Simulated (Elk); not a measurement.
AgCl: levels along high-symmetry lines

```
Ag Cl
1.0
     3.92688    0.00000    0.00000
     0.00000    4.00305    0.00000
    -0.54915    0.00000    5.57242
Ag Cl
2 2
Direct
  0.18402 0.25000 0.21808
  0.81598 0.75000 0.78192
  0.70766 0.75000 0.26256
  0.29234 0.25000 0.73744
```

Atom numbers follow the list: Ag1, Ag2, Cl3, Cl4.

The cell is the one relaxed in the Materials Project (mp-570687), not relaxed further here; entries there can be hypothetical.

The calculation used DFT, TB-mBJ exchange potential with LDA correlation, all-electron APW+lo, Dirac cores, scalar-relativistic bands (Elk 11.2.3 with local patches).

Settings: a Γ-centred 6×6×5 k mesh, Fermi–Dirac smearing of 0.0136 eV, R·Kmax = 8 on the mean sphere radius, lmax = 10, no spin polarisation; local orbitals for empty d or f shells were added to the species files; no run of a second program bears this one out, and levels, gaps and moments can depend on Elk's basis and start.

Points in fractions of the reciprocal vectors of this cell: Γ (0, 0, 0), Z (0, 0.5, 0), D (0, 0.5, 0.5), B (0, 0, 0.5), A (-0.5, 0, 0.5), E (-0.5, 0.5, 0.5), C2 (-0.5, 0.5, 0). The path joins them by straight lines in the order Γ–Z–D–B–Γ–A–E–Z–C2; legs that retrace an earlier one aren't tabulated. Energies are in eV from the top of the valence band.

Question: Is there a gap, and where are the band edges?

Answer: 2.93 eV, indirect from A (-0.5, 0, 0.5) to Γ.

Question: List the levels between -8 and 6 eV at the symmetry points.

Answer: 
Γ: -3.90, -3.01, -2.97, -2.70, -2.53, -2.38, -1.97, -1.92, -1.80, -1.67 (×2), -1.57, -1.51, -1.31, -1.25, -1.16, 2.93, 4.67
Z: -4.15 (×2), -3.61 (×2), -3.31 (×2), -1.72 (×2), -1.52 (×2), -1.23 (×2), -1.05 (×2), -0.10 (×2)
D: -4.49 (×2), -3.78 (×2), -3.43 (×2), -1.61 (×2), -1.51 (×2), -1.20 (×2), -0.22 (×2), -0.07 (×2), 5.95 (×2)
B: -4.00, -3.73, -3.00, -2.87, -2.77, -2.64, -1.90, -1.76, -1.74, -1.65, -1.60, -1.54, -1.31, -1.13, -1.11, -0.68, 4.60, 5.27
A: -4.51, -4.40, -3.90, -3.82, -3.67, -3.33, -1.63, -1.48, -1.44, -1.37, -1.34, -1.29, -0.28, -0.11, -0.09, 0.00, 5.44
E: -3.85 (×2), -3.52 (×2), -3.41 (×2), -1.76 (×2), -1.46 (×2), -1.39 (×2), -1.21 (×2), -0.82 (×2), 5.65 (×2)
C2: -3.89 (×2), -3.17 (×2), -2.92 (×2), -1.97 (×2), -1.58 (×2), -1.40 (×2), -1.33 (×2), -1.16 (×2), 4.50 (×2)

Question: What is the character of the state at the top of the valence band on the path?

Answer: Ag d 63 %, Cl p 32 % inside the spheres, with 6 % between them (or in higher l).

Question: What is the character of the state at the bottom of the conduction band on the path?

Answer: Ag s 36 %, Cl s 13 % inside the spheres, with 49 % between them (or in higher l).

Time and hardware: the Elk run behind this (4 atoms in its input) needed 6.1 min on one thread of Arm Neoverse V1. Command: `OMP_NUM_THREADS=1 elk`. The host was shared, so the time is rough.
